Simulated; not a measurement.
# WN2: convergence and cost

The task here is to estimate one member of a computed series from the others.

Method: DFT PBE, scalar-relativistic, plane waves, PAW for the base; runs at other levels say so in their headings and inputs.

## Starting point

The structure is hexagonal, space group P6_3/mmc (No. 194). Conventional cell: a = 2.923 Å, b = 2.923 Å, c = 7.761 Å, α = 90.00°, β = 90.00°, γ = 120.00°. W (site symmetry -6m2) is surrounded by 6 N at 2.09 Å. N (site symmetry 3m) is surrounded by 1 N at 1.40 Å.

As a file:

```xyz
6
Lattice="2.9226 0.0000 0.0000 -1.4613 2.5310 0.0000 0.0000 0.0000 7.7614" Properties=species:S:1:pos:R:3 pbc="T T T"
W     0.0000    1.6873    5.8210
W     1.4613    0.8437    1.9403
N     0.0000    0.0000    7.0597
N     0.0000    0.0000    0.7017
N     0.0000    0.0000    3.1790
N     0.0000    0.0000    4.5824
```

The structure comes from the Materials Project (structure only); it is used as listed.

Set-up of the first run:

Input file input.yaml:

```yaml
crystal:
  lattice:
    - [2.9225578915, 0.0, 0.0]
    - [-1.4612789458, 2.5310093781, 0.0]
    - [0.0, 0.0, 7.76139633]
  atoms:
    - { symbol: W, position: [0.33333333, 0.66666667, 0.75] }
    - { symbol: W, position: [0.66666667, 0.33333333, 0.25] }
    - { symbol: "N", position: [0.0, 0.0, 0.9095909] }
    - { symbol: "N", position: [0.0, 0.0, 0.0904091] }
    - { symbol: "N", position: [0.0, 0.0, 0.4095909] }
    - { symbol: "N", position: [0.0, 0.0, 0.5904091] }
basis:
  ecutwfc: 420
kpoints:
  mp_grid: { grid: [6, 6, 4] }
hamiltonian:
  xc: pbe
scf:
  occupations: { method: gaussian, width: 0.1 }
output:
  forces: true
  stress: true
  eigenvalues: true
```

Run with:

```bash
dft run input.yaml --threads 1 --pin off --max-ram 2560MiB --backend cpu --events-out ev --progress --plain --runs-dir out
```

Among the steps run: A first look at the start; Base run on a denser mesh; Functional set to LDA; Functional: PBEsol; Functional set to r2SCAN.

One of the session's tables, all rows but one given; the rest of the session is left out.

```
functional  gap on the mesh (eV)  pressure (GPa)  largest force (eV/Å)
       PBE                     ?               ?                     ?
       LDA                  1.34           -12.9                 0.129
    PBEsol                  1.29            -6.1                 0.015
    r2SCAN                  1.44            -2.5                 0.068
```

**Question.** Estimate the row for PBE.

**Answer.** gap on the mesh (eV): 1.30; pressure (GPa): 3.4; largest force (eV/Å): 0.053. In the column «gap on the mesh (eV)» it lies between PBEsol (1.29) and LDA (1.34).

The gap on the mesh runs from 1.29 eV (PBEsol) to 1.44 eV (r2SCAN).

Wall time of the runs with 6 atoms in the input, where recorded: PBEsol single point, 4.4 s; LDA single point, 4.5 s; r2SCAN single point, 11 s; PBE single point (4 runs), 1.8 to 22 s each; PBE single point with spin-orbit coupling, 41 s. They ran on one thread of Intel Xeon Platinum 8259CL (Skylake/Cascade Lake). The times give a sense of scale, and aren't a controlled comparison. The hosts were shared with other jobs. The program was a development build.
